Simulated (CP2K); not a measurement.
# BaO2 (I4/mmm) in CP2K: notebook

The runs below take BaO2 through single point, with PBE.

Everything below comes from runs of CP2K 2026.2. Logs are shortened: lines on timing, memory, paths and dates and some standing lists are left out, and cuts for length are marked.

### 1 The structure

It takes space group I4/mmm (No. 139, tetragonal). Conventional cell: a = 3.802 Å, b = 3.802 Å, c = 6.779 Å, α = 90.00°, β = 90.00°, γ = 90.00°. Ba (site symmetry 4/mmm) is surrounded by 10 O at 2.65 to 2.79 Å. O (site symmetry 4mm) has 1 O at 1.48 Å as nearest neighbours.

### 2 Single point, PBE

bao2_scf.inp

```
&GLOBAL
  PROJECT bao2_scf
  RUN_TYPE ENERGY_FORCE
  PRINT_LEVEL LOW
&END GLOBAL
&FORCE_EVAL
  METHOD QS
  STRESS_TENSOR ANALYTICAL
  &DFT
    BASIS_SET_FILE_NAME BASIS_MOLOPT_UZH
    POTENTIAL_FILE_NAME POTENTIAL_UZH
    &MGRID
      CUTOFF 700
      REL_CUTOFF 60
      NGRIDS 4
    &END MGRID
    &QS
      METHOD GPW
      EPS_DEFAULT 1.0E-9
    &END QS
    &KPOINTS
      SCHEME MONKHORST-PACK 10 10 10
      GAMMA_CENTERED T
      SYMMETRY T
      SYMMETRY_BACKEND SPGLIB
    &END KPOINTS
    &SCF
      SCF_GUESS ATOMIC
      EPS_SCF 1.0E-6
      MAX_SCF 100
      ADDED_MOS 12
      CHOLESKY OFF
      EPS_EIGVAL 1.0E-7
      &DIAGONALIZATION ON
        ALGORITHM STANDARD
      &END DIAGONALIZATION
      &MIXING ON
        METHOD BROYDEN_MIXING
        ALPHA 0.4
        BETA 1.5
        NBUFFER 8
      &END MIXING
      &SMEAR ON
        METHOD FERMI_DIRAC
        ELECTRONIC_TEMPERATURE 580.23
      &END SMEAR
    &END SCF
    &XC
      &XC_FUNCTIONAL PBE
      &END XC_FUNCTIONAL
    &END XC
    &PRINT
      &KPOINTS ON
      &END KPOINTS
      &MULLIKEN ON
      &END MULLIKEN
      &MO ON
        ENERGIES T
        OCCUPATION_NUMBERS T
        &EACH
          QS_SCF 0
        &END EACH
        ADD_LAST NUMERIC
      &END MO
    &END PRINT
  &END DFT
  &SUBSYS
    &CELL
      A 4.3259028849 0.0000000000 0.0000000000
      B 0.9850598415 4.2122550823 0.0000000000
      C -2.6554813632 -2.1061275412 2.6881371394
      PERIODIC XYZ
    &END CELL
    &COORD
      Ba  0.0000000000 0.0000000000 0.0000000000
      O   3.2359695892 2.5665270216 0.0000000000
      O   2.0749931372 1.6457280607 0.0000000000
    &END COORD
    &KIND Ba
      BASIS_SET TZVP-MOLOPT-PBE-GTH-q10
      POTENTIAL GTH-PBE-q10
    &END KIND
    &KIND O
      BASIS_SET TZVP-MOLOPT-PBE-GTH-q6
      POTENTIAL GTH-PBE-q6
    &END KIND
    &PRINT
      &ATOMIC_COORDINATES ON
      &END ATOMIC_COORDINATES
      &CELL ON
      &END CELL
    &END PRINT
  &END SUBSYS
  &PRINT
    &FORCES ON
    &END FORCES
    &STRESS_TENSOR ON
    &END STRESS_TENSOR
  &END PRINT
&END FORCE_EVAL
```

Potentials or basis: POTENTIAL_UZH Ba GTH-PBE-q10, O GTH-PBE-q6; TZVP-MOLOPT-PBE-GTH basis.

Started as:

```
$ OMP_NUM_THREADS=1 cp2k.psmp -i bao2_scf.inp -o bao2_scf.out
```

bao2_scf.out:

```text

 CP2K| version string:                                       CP2K version 2026.2
 CP2K| Input file name                                              bao2_scf.inp

 GLOBAL| Force Environment number                                              1
 GLOBAL| Basis set file name                                    BASIS_MOLOPT_UZH
 GLOBAL| Potential file name                                       POTENTIAL_UZH
 GLOBAL| MM Potential file name                                     MM_POTENTIAL
 GLOBAL| Coordinate file name                                      __STD_INPUT__
 GLOBAL| Method name                                                        CP2K
 GLOBAL| Project name                                                   bao2_scf
 GLOBAL| Run type                                                   ENERGY_FORCE
 GLOBAL| FFT library                                                       FFTW3
 GLOBAL| Diagonalization library                                       ScaLAPACK
 GLOBAL| Cholesky decomposition library                                ScaLAPACK
 GLOBAL| DGEMM library                                                      BLAS
 GLOBAL| Direct generalized diagonalization requested                          F
 GLOBAL| Matrix multiplication library                                 ScaLAPACK
 GLOBAL| Global print level                                                  LOW
 GLOBAL| Total number of message passing processes                             1
 GLOBAL| Number of threads for this process                                    1
 GLOBAL| CPU model name                                                  UNKNOWN

 CELL| Volume [angstrom^3]:                                            48.982715
 CELL| Vector a [angstrom]:       4.326     0.000     0.000   |a| =     4.325903
 CELL| Vector b [angstrom]:       0.985     4.212     0.000   |b| =     4.325903
 CELL| Vector c [angstrom]:      -2.655    -2.106     2.688   |c| =     4.325903
 CELL| Angle (b,c), alpha [degree]:                                   127.868841
 CELL| Angle (a,c), beta  [degree]:                                   127.868841
 CELL| Angle (a,b), gamma [degree]:                                    76.837597
 CELL| Numerically orthorhombic:                                              NO
 CELL| Periodicity                                                           XYZ

 CELL_REF| Volume [angstrom^3]:                                        48.982715
 CELL_REF| Vector a [angstrom     4.326     0.000     0.000   |a| =     4.325903
 CELL_REF| Vector b [angstrom     0.985     4.212     0.000   |b| =     4.325903
 CELL_REF| Vector c [angstrom    -2.655    -2.106     2.688   |c| =     4.325903
 CELL_REF| Angle (b,c), alpha [degree]:                               127.868841
 CELL_REF| Angle (a,c), beta  [degree]:                               127.868841
 CELL_REF| Angle (a,b), gamma [degree]:                                76.837597
 CELL_REF| Numerically orthorhombic:                                          NO
 CELL_REF| Periodicity                                                       XYZ

 GENERATE|  Preliminary Number of Bonds generated:                             0
 GENERATE|  Achieved consistency in connectivity generation.

 *******************************************************************************
[... 128 lines left out ...]
    11 Broy./Diag. 0.40E+00   10.1     0.00016114       -57.5676748130  2.39E-04
    12 Broy./Diag. 0.40E+00   10.3     0.00003151       -57.5676592550  1.56E-05
    13 Broy./Diag. 0.40E+00   10.2     0.00002117       -57.5676993498 -4.01E-05
    14 Broy./Diag. 0.40E+00   10.1     0.00000462       -57.5677116859 -1.23E-05
    15 Broy./Diag. 0.40E+00   10.1     0.00000743       -57.5677172134 -5.53E-06
    16 Broy./Diag. 0.40E+00   10.1     0.00000098       -57.5677167360  4.77E-07

  *** SCF run converged in    16 steps ***

  Electronic density on regular grids:        -21.9999999806        0.0000000194
  Core density on regular grids:               21.9999999846       -0.0000000154
  Total charge density on r-space grids:        0.0000000040
  Total charge density g-space grids:           0.0000000040

  Overlap energy of the core charge distribution:               0.00000000000001
  Self energy of the core charge distribution:               -135.28607925453056
  Core Hamiltonian energy:                                     33.90666707799771
  Hartree energy:                                              54.62561003088287
  Exchange-correlation energy:                                -10.81391459033104
  Electronic entropic energy:                                  -0.00000000000076
  Fermi energy:                                                 0.30558501061202

  Total energy:                                               -57.56771673598177
  Total energy (extrapolated to T->0):                        -57.56771673598139

 MO| EIGENVALUES AND OCCUPATION NUMBERS FOR K POINT 1
 MO|
 MO|  Index      Eigenvalue [a.u.]        Eigenvalue [eV]             Occupation
 MO|      1              -0.697392             -18.976998               2.000000
 MO|      2              -0.511117             -13.908195               2.000000
 MO|      3              -0.296791              -8.076095               2.000000
 MO|      4              -0.168830              -4.594098               2.000000
 MO|      5              -0.144185              -3.923466               2.000000
 MO|      6              -0.134534              -3.660846               2.000000
[... 394 lines left out ...]
 MO|     22               0.871533              23.715610               0.000000
 MO|     23               0.896094              24.383966               0.000000
 MO| Sum:                                                              22.000000
 MO| E(Fermi):            0.305585 a.u.          8.315391 eV
 MO| Band gap:            0.159636 a.u.          4.343924 eV

 [... the levels of further k-points ...]

 !-----------------------------------------------------------------------------!
                     Mulliken Population Analysis

 #  Atom  Element  Kind  Atomic population                           Net charge
       1     Ba       1          8.385112                              1.614888
       2     O        2          6.807443                             -0.807443
       3     O        2          6.807444                             -0.807444
 # Total charge                             22.000000                 -0.000000

 !-----------------------------------------------------------------------------!

 ENERGY| Total FORCE_EVAL ( QS ) energy [hartree]            -57.567713570465031

 FORCES| Atomic forces [hartree/bohr]
 FORCES|   Atom     x               y               z               |f|
 FORCES|      1  5.11762431E-09  4.06359700E-09 -8.98240471E-13   6.53474559E-09
 FORCES|      2  6.88674497E-03  5.46206667E-03  9.83992329E-08   8.78984804E-03
 FORCES|      3 -6.88675009E-03 -5.46207074E-03 -9.83984111E-08   8.78985458E-03
 FORCES| Sum    -1.28498514E-12 -9.59249173E-13 -7.64275629E-14
 FORCES| Total atomic force                                       1.60536194E-12

 STRESS| Analytical stress tensor [bar]
 STRESS|                        x                   y                   z
 STRESS|      x        5.75396861523E+04   1.44673312708E+04  -1.03265317923E+00
 STRESS|      y        1.44673312708E+04   5.07726028313E+04  -8.20096661759E-01
 STRESS|      z       -1.03265317923E+00  -8.20096661759E-01   3.92972858091E+04
 STRESS| 1/3 Trace                                             4.92031915976E+04
 STRESS| Determinant                                           1.06579581824E+14

 STRESS| Eigenvectors and eigenvalues of the analytical stress tensor [bar]
 STRESS|                        1                   2                   3
 STRESS| Eigenvalues   3.92972857499E+04   3.92984182779E+04   6.90138707649E+04
 STRESS|      x          -0.000433441579     -0.621397693650      0.783495193638
 STRESS|      y           0.000617920995      0.783494951226      0.621397843235
 STRESS|      z           0.999999715151     -0.000753477792     -0.000044375392
```

Wall time 3 min (1 thread of Arm Neoverse V1, shared host); peak memory 0.54 GiB.

What came out:

```
Free energy            : -1566.4972 eV
Pressure               : 4.9 GPa
Largest force          : 0.452 eV/Å
Band gap on the k mesh : 2.19 eV, direct
Mulliken charges       : Ba +1.61; O -0.81 e
```

Forces on the atoms (eV/Å):
```
Ba   0.000  0.000  0.000
O    0.354  0.281  0.000
O   -0.354 -0.281  0.000
```

Levels at points of the mesh, in eV from the valence-band top:
```
           k point  band 9  band 10  band 11  band 12  band 13  band 14
(0.00, 0.00, 0.00)   -3.51    -1.18    -1.18     3.36     4.72     5.21
(0.00, 0.00, 0.50)   -3.13    -2.29    -0.24     4.92     6.38     6.62
(0.00, 0.50, 0.00)   -4.60    -0.47    -0.36     3.14     5.03     6.06
(0.50, 0.50, 0.50)   -3.49     0.00     0.00     2.19     4.42     6.00
```

Caveat: Mulliken charges move with the basis; spin-orbit coupling is left out, which moves the levels of the heavy elements; the basis of atomic orbitals isn't converged, which shifts pressures, moduli and gaps. A k mesh can miss the band edges.

### 3 Single point, PBE

Changes to bao2_scf.inp since step 2:

```diff
@@ -79,3 +79,3 @@
     &KIND Ba
-      BASIS_SET TZVP-MOLOPT-PBE-GTH-q10
+      BASIS_SET TZV2P-MOLOPT-PBE-GTH-q10
       POTENTIAL GTH-PBE-q10
@@ -83,3 +83,3 @@
     &KIND O
-      BASIS_SET TZVP-MOLOPT-PBE-GTH-q6
+      BASIS_SET TZV2P-MOLOPT-PBE-GTH-q6
       POTENTIAL GTH-PBE-q6
```

Potentials or basis: POTENTIAL_UZH Ba GTH-PBE-q10, O GTH-PBE-q6; TZV2P-MOLOPT-PBE-GTH basis.

Started as:

```
$ OMP_NUM_THREADS=1 cp2k.psmp -i bao2_scf.inp -o bao2_scf.out
```

Run time: 5 min. Hardware: 1 thread of Arm Neoverse V1, shared host; peak memory 0.84 GiB.

It converged, with:

```yaml
Free_energy: -1566.5835 eV
Pressure: 4.5 GPa
Largest_force: 0.384 eV/Å
Band_gap_on_the_k_mesh: 2.19 eV, direct
Mulliken_charges: Ba +1.99; O -0.99 e
```

Forces on the atoms (eV/Å):
```
Ba   0.000  0.000  0.000
O    0.301  0.238  0.000
O   -0.301 -0.238  0.000
```

Stress tensor (GPa, compression positive):
```
5.26 1.24 0.00
1.24 4.68 0.00
0.00 0.00 3.70
```

Levels at points of the mesh, in eV from the valence-band top:
| k point | band 7 | band 8 | band 9 | band 10 | band 11 | band 12 | band 13 | band 14 | band 15 | band 16 |
| --- | --- | --- | --- | --- | --- | --- | --- | --- | --- | --- |
| (0.00, 0.00, 0.00) | -6.26 | -3.51 | -3.51 | -1.18 | -1.18 | 3.36 | 4.73 | 5.23 | 7.34 | 7.36 |
| (0.00, 0.00, 0.50) | -5.66 | -3.20 | -3.13 | -2.29 | -0.24 | 4.94 | 6.39 | 6.63 | 8.00 | 9.09 |
| (0.00, 0.50, 0.00) | -4.86 | -4.73 | -4.60 | -0.47 | -0.36 | 3.17 | 5.04 | 6.06 | 7.24 | 9.18 |
| (0.50, 0.50, 0.50) | -5.27 | -3.49 | -3.49 | 0.00 | 0.00 | 2.19 | 4.44 | 6.02 | 8.07 | 8.70 |

Caveat: Mulliken charges move with the basis; spin-orbit coupling is left out, which moves the levels of the heavy elements; the basis of atomic orbitals isn't converged, which shifts pressures, moduli and gaps. A k mesh can miss the band edges.
